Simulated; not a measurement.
CO2 on a (111) slab of TaN (Fm-3m (No. 225)), 6 planes, outer planes N (top) and Ta (bottom), 1 a cell of 33.3 Å², relaxed and still whole (its atoms last):

```xyz
27
Lattice="6.2015 0.0000 0.0000 -3.1007 5.3706 0.0000 0.0000 0.0000 25.9203" Properties=species:S:1:pos:R:3 pbc="T T T"
Ta    0.0000    1.7902    8.0000
Ta   -1.5504    4.4755    8.0000
Ta    3.1007    1.7902    8.0000
Ta    1.5504    4.4755    8.0000
N     1.5504    0.8951    9.2659
N     0.0000    3.5804    9.2659
N     4.6511    0.8951    9.2659
N     3.1007    3.5804    9.2659
Ta    1.5504    2.6853   10.5317
Ta    3.1007    0.0000   10.5317
Ta   -1.5504    2.6853   10.5317
Ta    0.0000    0.0000   10.5317
N     3.1011    1.6689   11.7965
N     1.5489    4.5941   11.8015
N    -0.0003    1.6702   11.7972
N    -1.5490    4.5887   11.7999
Ta    3.0948    3.4920   12.9691
Ta    4.6509    0.8180   13.3966
Ta    0.0056    3.4905   12.9766
Ta    1.5501    0.8186   13.3973
N    -1.5502    2.6540   14.0357
N     0.0005   -0.0752   14.1556
N     1.5499    2.6488   14.0505
N     3.0999   -0.0760   14.1565
O    -1.5398    4.0215   16.9614
C    -1.5261    2.8520   16.9880
O    -1.5123    1.6813   17.0288
```

The calculation used an electronic-structure code, DFT PBE+D3(BJ), scalar-relativistic, plane waves, PAW. Cutoff 420 eV; k points 4×4×1 on the computed 27-atom cell (Γ-centred); Gaussian smearing, width 0.10 eV; no spin polarisation. The cell repeats along c with a dipole correction in the vacuum.

It binds with 0.55 eV a molecule against the clean slab and the free molecule (no zero-point or thermal terms); its shortest contact is C–N 2.96 Å. Take first-order desorption with no barrier to adsorption, no reaction on the face and an assumed prefactor of 10^13 s⁻¹.

Q: How long does a molecule stay at 400 K?

A: τ = ν⁻¹·exp(E/k_BT) with k_BT = 0.0345 eV: E/k_BT = 16.0, so τ ≈ 9×10^-7 s. At about one hit a site a second (10⁻⁶ mbar) the coverage is near τ × 1 s⁻¹, so a layer needs roughly 1×10^0 mbar.

Q: Where does its peak lie in a desorption experiment heated at 1 K/s?

A: The peak obeys E/(k_B·T_p²) = (ν/β)·exp(−E/k_BT_p). Solving gives T_p ≈ 201 K (E/k_BT_p = 31.8). An error of 0.1 eV in E moves it by about 37 K, and larger molecules have larger prefactors, which lowers it.

Q: Is this physisorption or chemisorption?

A: The tightest contact, O–Ta 3.73 Å, is 1.58 times the sum of covalent radii, and deformation and lateral interaction add up to -0.30 eV; under 0.01 e cross the plane between them. This is physisorption.

The reference crystal is the rock-salt form of TaN, which isn't its usual structure.

Wall time of the runs, where recorded: PBE+D3(BJ) cell relaxation (2 atoms), 6.8 s on 4 threads; PBE+D3(BJ) single point (3 runs, 3 to 27 atoms), 4 to 31 s each on 4 threads; PBE+D3(BJ) relaxation (4 runs, 3 to 27 atoms), 48 s to 14 min each on 1 to 4 threads. They ran on Arm Neoverse V1 or Intel Xeon Platinum 8175M (Skylake/Cascade Lake), where recorded. Launch command of the longest: `dft run input.yaml --threads 4 --pin off --max-ram 12288MiB --backend cpu --events-out ev --progress --plain --runs-dir out`. The times give a sense of scale, and aren't a controlled comparison. Some hosts were shared, so the times are rough. The program was a development build.
